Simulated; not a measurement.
A first try at an SCF with some post-processing of WN2, space group R-3m, using the Python package of the program (0.2.0).

The cells in order, each with its output:

```python
from collections import Counter
from pathlib import Path

import dft as az
import numpy as np
from pymatgen.core import Structure
```

```python
vectors = np.array([
    [1.445, 0.834271, 5.466667],
    [-1.445, 0.834271, 5.466667],
    [0.0, -1.668542, 5.466667],
])
cell = (
    az.Lattice.of(vectors)
    .atom("W", (0.0, 0.0, 0.0))
    .atom("N", (0.177, 0.177, 0.177))
    .atom("N", (0.823, 0.823, 0.823))
)
```

```python
setup = (
    cell.calculation()
    .pseudopotentials("paw")
    .basis(510)
    .kpoints(6)
    .occupations(az.OccupationsMethod.FIXED)
    .scf(tolerance=1e-07)
    .band_table()
    .potential_components()
    .populations()
    .bader_charges()
)
history = []
done = setup.session().plan().execute(on_event=lambda event: history.append(event["data"]["dr2_ev"]) if event["event"] == "scf_iter" else None)
r = done.report
```

    RunWarning: iter 1: σ=0 fill of 12 bands saw a band overlap (occupied 12.0001 eV > unoccupied 11.4968 eV) — on an unconverged iterate often a transient of an unconverged empty band; one that stands at the close is told there (band_overlap_at_count); if the run fails to converge, the spectrum is likely genuinely [...]
    RunWarning: a fill by count may have filled part of one level: at k-index 0 the highest filled band, 11.626260 eV, and the lowest empty band, 11.626260 eV, stand 7.105e-15 eV apart, within the solve's uncertainty, 3.162e-4 eV. If they are one level, whatever splits it, however little, can move the result. A smearing [...]
    RunWarning: the bands overlap at the fill by count (12 filled at each k-point of a channel): the highest filled level, 11.998896 eV at k-index 20, stands 0.5263 eV over the lowest empty one, 11.472628 eV at k-index 11, so that a fill of the lowest levels lies lower and no gap is reported. A metal, or a carrier in a [...]

```python
r["n_iterations"], r["closed_by"]
```

    (11, 'deck_thresholds')

```python
r["n_kpoints"], r["n_symmetry_ops"], r["n_pw"]
```

    (32, 12, 1035)

```python
r["free_energy_ev"]
```

    -11144.149418158693

```python
print("density residual by iteration (eV):", " ".join(f"{value:.1e}" for value in history[:40]))
```

    density residual by iteration (eV): 3.4e-02 1.5e-01 2.0e+00 3.1e-02 5.2e-04 3.3e-05 7.6e-05 6.5e-06 2.0e-06 4.9e-07 3.6e-11

```python
print(f"free energy      {r['free_energy_ev']:.5f} eV")
print(f"per atom         {r['free_energy_ev'] / len(done.lattice.sites):.5f} eV")
print(f"SCF iterations   {r['n_iterations']}  (converged: {r['converged']})")
```

    free energy      -11144.14942 eV
    per atom         -3714.71647 eV
    SCF iterations   11  (converged: True)

```python
# direct or indirect, as far as the mesh can tell
levels = np.array(r["eigenvalues_ev"])
filled = round(r["n_electrons"] / 2)
top, bottom = levels[:, filled - 1], levels[:, filled]
print("top of band", filled, "at k =", r["kpoints_frac"][top.argmax()], f"{top.max():.4f} eV")
print("bottom of band", filled + 1, "at k =", r["kpoints_frac"][bottom.argmin()], f"{bottom.min():.4f} eV")
print(f"gap by band count {bottom.min() - top.max():.3f} eV, least direct gap {(bottom - top).min():.3f} eV")
```

    top of band 12 at k = [0.16666666666666666, 0.3333333333333333, -0.33333333333333337] 11.9989 eV
    bottom of band 13 at k = [0.0, 0.3333333333333333, -0.33333333333333337] 11.4726 eV
    gap by band count -0.526 eV, least direct gap 0.000 eV

```python
final = Structure(done.lattice.cell_ang, [s.symbol for s in done.lattice.sites], [s.position_frac for s in done.lattice.sites])
# shortest distances, periodic images included
shortest = {}
for site, neighbours in zip(final, final.get_all_neighbors(5.0)):
    for other in neighbours:
        pair = "-".join(sorted((site.specie.symbol, other.specie.symbol)))
        shortest[pair] = min(shortest.get(pair, 9e9), other.nn_distance)
for pair, distance in sorted(shortest.items(), key=lambda item: item[1]):
    print(f"shortest {pair:6s} {distance:.4f} A")
```

    shortest N-N    1.7026 A
    shortest W-W    2.8900 A
    shortest N-W    2.9028 A

```python
folder = Path(done.write_results("parts"))
text = (folder / "v_comp_z.tsv").read_text().splitlines()
rows = np.array([line.split() for line in text if not line.startswith("#")], dtype=float)
print(text[0])
print(np.array2string(rows[:: max(len(rows) // 12, 1)], precision=3, suppress_small=True))
```

    # z_ang	v_loc[eV]	v_h[eV]	v_xc[eV]
    [[  0.    -12.768  11.013 -13.828]
     [  0.476 -10.763   9.598 -13.525]
     [  0.953  -4.939   5.586 -12.688]
     [  1.429   4.076  -0.035 -11.521]
     [  1.905  13.867  -5.604 -10.372]
     [  2.382  21.11   -9.562  -9.564]
     [  2.858  23.662 -10.976  -9.297]
     [  3.334  21.11   -9.562  -9.564]
     [  3.81   13.867  -5.604 -10.372]
     [  4.287   4.076  -0.035 -11.521]
     [  4.763  -4.939   5.586 -12.688]
     [  5.239 -10.763   9.598 -13.525]]

```python
files = Path(done.write_results("tables"))
print((files / "populations.tsv").read_text())
```

    # site	symbol	l	j	q
    # orbitals = lowdin
    # n_electrons = 24.000000
    # spilling = 0.006868
    0	W	0_5S	-	1.981505
    0	W	0_6S	-	0.891160
    0	W	1_5P	-	5.992315
    0	W	2_5D	-	4.711945
    1	N	0_2S	-	1.759645
    1	N	1_2P	-	3.369472
    2	N	0_2S	-	1.759645
    2	N	1_2P	-	3.369472

```python
table = np.array(r["eigenvalues_ev"]) - r["fermi_energy_ev"]
filling = np.array(r["occupations"])
weights = np.tile(r["kweights"], len(table) // len(r["kweights"]))
print("band   lowest  highest (eV from E_F)  electrons")
for band in range(table.shape[1]):
    if table[:, band].max() > -12:
        print(f"{band + 1:4d} {table[:, band].min():8.3f} {table[:, band].max():8.3f} {weights @ filling[:, band]:18.4f}")
print("electrons counted from the table:", round(float(weights @ filling.sum(axis=1)), 5))
```

    band   lowest  highest (eV from E_F)  electrons
       6  -15.947   -8.423             2.0000
       7   -9.232   -5.680             2.0000
       8   -7.059   -4.179             2.0000
       9   -5.538   -2.869             2.0000
      10   -4.799   -1.404             2.0000
      11   -2.403   -0.407             2.0000
      12   -0.978    0.000             2.0000
      13   -0.526    1.135             0.0000
      14   -0.151    1.664             0.0000
      15    0.792    2.994             0.0000
      16    1.831    4.473             0.0000
    electrons counted from the table: 24.0

```python
charges = done.bader_charges()
for atom in charges.atoms:
    print(f"Bader charge {atom.symbol:2s} {atom.partial_charge_e:+.3f} e")
```

    Bader charge W  +0.405 e
    Bader charge N  -0.203 e
    Bader charge N  -0.202 e

The session ran to its end, but the result can't be trusted. Why?

The fault: fixed occupations, though the bands overlap at this level of theory. The change:

```diff
--- before
+++ after
@@
     .kpoints(6)
-    .occupations(az.OccupationsMethod.FIXED)
+    .occupations("fermi_dirac", width=0.1)
     .scf(tolerance=1e-07)
```

Notebook, run cell by cell (the value of a cell's last expression is shown):

(earlier cells as before)

**Cell 3**
```python
setup = (
    cell.calculation()
    .pseudopotentials("paw")
    .basis(510)
    .kpoints(6)
    .occupations("fermi_dirac", width=0.1)
    .scf(tolerance=1e-07)
    .band_table()
    .potential_components()
    .populations()
    .bader_charges()
)
history = []
done = setup.session().plan().execute(on_event=lambda event: history.append(event["data"]["dr2_ev"]) if event["event"] == "scf_iter" else None)
r = done.report
```

**Cell 4**
```python
r["n_iterations"], r["closed_by"]
```
Output:
```text
(7, 'deck_thresholds')
```

**Cell 5**
```python
r["n_kpoints"], r["n_symmetry_ops"], r["n_pw"]
```
Output:
```text
(32, 12, 1035)
```

**Cell 6**
```python
r["free_energy_ev"]
```
Output:
```text
-11144.303278664127
```

**Cell 7**
```python
print("density residual by iteration (eV):", " ".join(f"{value:.1e}" for value in history[:40]))
```
Output:
```text
density residual by iteration (eV): 8.7e-02 5.7e-02 3.2e-04 3.2e-05 8.1e-07 2.8e-07 6.2e-09
```

**Cell 8**
```python
print(f"free energy      {r['free_energy_ev']:.5f} eV")
print(f"per atom         {r['free_energy_ev'] / len(done.lattice.sites):.5f} eV")
print(f"SCF iterations   {r['n_iterations']}  (converged: {r['converged']})")
```
Output:
```text
free energy      -11144.30328 eV
per atom         -3714.76776 eV
SCF iterations   7  (converged: True)
```

**Cell 9**
```python
# direct or indirect, as far as the mesh can tell
levels = np.array(r["eigenvalues_ev"])
filled = round(r["n_electrons"] / 2)
top, bottom = levels[:, filled - 1], levels[:, filled]
print("top of band", filled, "at k =", r["kpoints_frac"][top.argmax()], f"{top.max():.4f} eV")
print("bottom of band", filled + 1, "at k =", r["kpoints_frac"][bottom.argmin()], f"{bottom.min():.4f} eV")
print(f"gap by band count {bottom.min() - top.max():.3f} eV, least direct gap {(bottom - top).min():.3f} eV")
```
Output:
```text
top of band 12 at k = [0.16666666666666666, -0.5, -0.33333333333333337] 11.9494 eV
bottom of band 13 at k = [0.0, 0.3333333333333333, -0.33333333333333337] 11.4539 eV
gap by band count -0.496 eV, least direct gap 0.000 eV
```

**Cell 10**
```python
final = Structure(done.lattice.cell_ang, [s.symbol for s in done.lattice.sites], [s.position_frac for s in done.lattice.sites])
# shortest distances, periodic images included
shortest = {}
for site, neighbours in zip(final, final.get_all_neighbors(5.0)):
    for other in neighbours:
        pair = "-".join(sorted((site.specie.symbol, other.specie.symbol)))
        shortest[pair] = min(shortest.get(pair, 9e9), other.nn_distance)
for pair, distance in sorted(shortest.items(), key=lambda item: item[1]):
    print(f"shortest {pair:6s} {distance:.4f} A")
```
Output:
```text
shortest N-N    1.7026 A
shortest W-W    2.8900 A
shortest N-W    2.9028 A
```

**Cell 11**
```python
folder = Path(done.write_results("parts"))
text = (folder / "v_comp_z.tsv").read_text().splitlines()
rows = np.array([line.split() for line in text if not line.startswith("#")], dtype=float)
print(text[0])
print(np.array2string(rows[:: max(len(rows) // 12, 1)], precision=3, suppress_small=True))
```
Output:
```text
# z_ang	v_loc[eV]	v_h[eV]	v_xc[eV]
[[  0.    -12.768  11.069 -13.858]
 [  0.476 -10.763   9.645 -13.55 ]
 [  0.953  -4.939   5.611 -12.699]
 [  1.429   4.076  -0.038 -11.517]
 [  1.905  13.867  -5.631 -10.356]
 [  2.382  21.11   -9.607  -9.539]
 [  2.858  23.662 -11.028  -9.265]
 [  3.334  21.11   -9.607  -9.539]
 [  3.81   13.867  -5.631 -10.356]
 [  4.287   4.076  -0.038 -11.517]
 [  4.763  -4.939   5.611 -12.699]
 [  5.239 -10.763   9.645 -13.55 ]]
```

**Cell 12**
```python
files = Path(done.write_results("tables"))
print((files / "populations.tsv").read_text())
```
Output:
```text
# site	symbol	l	j	q
# orbitals = lowdin
# n_electrons = 24.000000
# spilling = 0.006209
0	W	0_5S	-	1.981321
0	W	0_6S	-	0.894563
0	W	1_5P	-	5.991165
0	W	2_5D	-	4.720941
1	N	0_2S	-	1.759536
1	N	1_2P	-	3.371959
2	N	0_2S	-	1.759536
2	N	1_2P	-	3.371959
```

**Cell 13**
```python
table = np.array(r["eigenvalues_ev"]) - r["fermi_energy_ev"]
filling = np.array(r["occupations"])
weights = np.tile(r["kweights"], len(table) // len(r["kweights"]))
print("band   lowest  highest (eV from E_F)  electrons")
for band in range(table.shape[1]):
    if table[:, band].max() > -12:
        print(f"{band + 1:4d} {table[:, band].min():8.3f} {table[:, band].max():8.3f} {weights @ filling[:, band]:18.4f}")
print("electrons counted from the table:", round(float(weights @ filling.sum(axis=1)), 5))
```
Output:
```text
band   lowest  highest (eV from E_F)  electrons
   6  -15.760   -8.215             2.0000
   7   -9.050   -5.577             2.0000
   8   -6.878   -3.990             2.0000
   9   -5.353   -2.811             2.0000
  10   -4.653   -1.332             2.0000
  11   -2.262   -0.349             1.9988
  12   -0.858    0.085             1.6417
  13   -0.410    1.264             0.3289
  14   -0.001    1.867             0.0305
  15    0.970    3.071             0.0000
  16    1.963    4.539             0.0000
electrons counted from the table: 24.0
```

**Cell 14**
```python
charges = done.bader_charges()
for atom in charges.atoms:
    print(f"Bader charge {atom.symbol:2s} {atom.partial_charge_e:+.3f} e")
```
Output:
```text
Bader charge W  +0.401 e
Bader charge N  -0.200 e
Bader charge N  -0.200 e
```

Notes:
- Absolute energies stand on the zero of these potentials, so only differences at equal settings mean something.
- Spin is left out of this run.
- The computed bands are complete only to about 2.0 eV above the Fermi level.
- The mesh is modest for a metal, so energies can be off by several to tens of meV an atom and pressures by half a GPa or more; differences at equal mesh fare better.
- A gap by band count of zero or less means overlapping bands, a metal.
- No functional is typed, so the default, PBE, holds.
- The structure is a deposited one; some such entries were measured under pressure or heat, so a shift against it needn't be the functional's error alone.
- Levels are Kohn-Sham eigenvalues on this mesh, without spin-orbit coupling.
- The whole script took 30 s on 1 thread of Intel(R) Xeon(R) Platinum 8488C (Sapphire Rapids), on a shared host, peak memory 0.42 GiB.

(Lines on the test bed's own set-up are left out of the output.)
